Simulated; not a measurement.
The system is NbRu3.

```xyz
4
Lattice="2.7751 0.0000 0.0000 -1.3875 2.4033 0.0000 0.0000 0.0000 9.0133" Properties=species:S:1:pos:R:3 pbc="T T T"
Ru    0.0000    1.6022    2.1190
Ru    0.0000    1.6022    6.8943
Ru    0.0000    0.0000    0.0000
Nb    0.0000    0.0000    4.5066
```

The cell comes from a database or a generator and needn't be the stable form of this composition.

Base run:

```yaml
Program: an electronic-structure code
Functional: LDA
Potentials_or_basis: all-electron LAPW, scalar-relativistic
Cutoff: 259 eV (chosen from the basis error)
Basis_error_allowed: 0.002 eV/atom
k_mesh: 11 × 11 × 3
Occupations: fermi-dirac, width 0.05 eV
Spin: no spin polarisation
```

Its results: pressure -17.3 GPa; largest force 0.348 eV/Å.

Question: The run is repeated on the same cell with these changes: functional from LDA to PBEsol. What comes out?

Answer: Pressure -12.3 GPa; largest force 0.281 eV/Å.

PBEsol binds less tightly than LDA, so the same cell stands under more pressure.

Wall-clock times with 4 atoms in the input: LDA band structure, 52 s; PBEsol band structure, 52 s. They ran on 2 threads of Arm Neoverse V2. Each time covers all that its run computed. The hosts were shared, so the times are rough. The program was a development build.
